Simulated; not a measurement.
SrHfO$_{3}$: computed DOS

```
CELL_PARAMETERS angstrom
4.06900 0.00000 0.00000
0.00000 4.06900 0.00000
0.00000 0.00000 4.06900
ATOMIC_POSITIONS crystal
Sr 0.00000 0.00000 0.00000
Hf 0.50000 0.50000 0.50000
O 0.50000 0.50000 0.00000
O 0.00000 0.50000 0.50000
O 0.50000 0.00000 0.50000
```

The geometry is COD entry 1010425, unchecked; take it as a test cell. It is an old determination, and later ones may differ.

No spin–orbit coupling, which matters for the heavy atoms here.

All numbers below come from DFT, PBE, all-electron LAPW, scalar-relativistic.

Sampling and basis: a Γ-centred 6×6×6 k mesh, Fermi–Dirac smearing of 0.02 eV, basis error target 1 meV/atom, no spin polarisation.

States per eV and cell, averaged over 0.6 eV, from -9.5 to 5.9 eV, with energies (bin centres) from the valence-band top; empty bins are left out. The partial columns, the largest 5 alone, are projections on Löwdin-orthogonalised atomic shells (those that the program's projection atoms carry: the occupied ones and, for some elements, an empty d or f shell; other empty shells have no column), summed over atoms of an element. Weights on diffuse s and p shells depend on that basis and aren't pure angular character.

```csv
E (eV),total,O 2p,Hf 4f,Hf 5d,Sr 5s,Hf 6s
-9.3,23.33,0.11,23.17,0.01,0.00,0.00
-4.5,0.60,0.44,0.00,0.08,0.00,0.07
-3.9,3.43,2.43,0.00,0.70,0.07,0.15
-3.3,4.38,3.20,0.01,0.88,0.06,0.07
-2.7,4.65,3.63,0.01,0.78,0.03,0.01
-2.1,4.02,3.41,0.01,0.38,0.02,0.01
-1.5,3.49,3.10,0.02,0.13,0.04,0.02
-0.9,6.06,5.65,0.03,0.12,0.03,0.00
-0.3,3.37,3.25,0.01,0.03,0.00,0.00
3.9,0.07,0.00,0.00,0.06,0.00,0.00
4.5,0.71,0.04,0.00,0.58,0.00,0.00
5.1,1.35,0.12,0.00,0.98,0.02,0.00
5.7,2.24,0.23,0.00,1.10,0.13,0.03
```

(1) Which of the resolved shells contributes most in the top eV of the valence band?

(2) Where is the centre of the filled Hf 4f states between -12 eV and the top of the filled states?

## Answers

(1) O 2p, with 95 % of all states there; Hf 5d follows with 1 %.

(2) -9.19 eV from the valence-band top.

Time and hardware: the run behind this (5 atoms in its input) took 35 s (wall time) on 2 threads (processor not recorded). The program was a development build.
